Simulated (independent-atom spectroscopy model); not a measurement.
## SrSiN₂: neutron scattering length density

Material: SrSiN₂, density 4.352 g/cm³ (from a cell in the Crystallography Open Database). Calculated from tabulated bound coherent scattering lengths (real part) and cross sections, with absorption scaled as 1/v; nuclear scattering only.

Wavelength 1 Å.

* Scattering length density: 5.45 × 10⁻⁶ Å⁻²
* Critical q: 0.0166 Å⁻¹
* Absorption coefficient: 0.0533 cm⁻¹
* Incoherent coefficient: 0.0194 cm⁻¹
* N × coherent cross section (no crystal structure): 0.554 cm⁻¹
* 1/e length, absorption and incoherent: 138 mm
* X-ray scattering length density at Cu Kα (rₑNΣf₁, Henke): 33.9 × 10⁻⁶ Å⁻²
